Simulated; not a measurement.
YNiC2:

```
CELL_PARAMETERS angstrom
3.61052 0.00000 0.00000
0.00000 2.24280 2.99123
0.00000 -2.24280 2.99123
ATOMIC_POSITIONS crystal
Y 0.00000 0.00314 0.00314
Ni 0.50000 0.61343 0.61343
C 0.50000 0.15059 0.45584
C 0.50000 0.45584 0.15059
```

The cell is a database's computed one.

Base run:

* Program: an electronic-structure code
* Functional: r2SCAN
* Potentials or basis: all-electron LAPW, scalar-relativistic
* Cutoff: 516 eV (chosen from the basis error)
* Basis error allowed: 0.002 eV/atom
* k mesh: 7 × 8 × 8
* Occupations: fermi-dirac, width 0.05 eV
* Spin: collinear spin, ferromagnetic start
* Starting moments: [0.0, 1.0, 0.0, 0.0] μB

Its results: pressure -0.3 GPa; net moment 0.00 μB per cell; largest force 0.111 eV/Å.

Problem. The run is repeated on the same cell with these changes: functional from r2SCAN to LDA. What comes out?

Solution. Pressure -8.3 GPa; net moment 0.00 μB per cell; largest force 0.097 eV/Å.

Caveats: the starting moments weren't kept.

Wall-clock times with 4 atoms in the input: LDA band structure, 2 min; r2SCAN band structure, 2.8 min. They ran on 4 threads of Arm Neoverse V1. The times give a sense of scale, and aren't a controlled comparison. The hosts were shared, and the program was a development build.
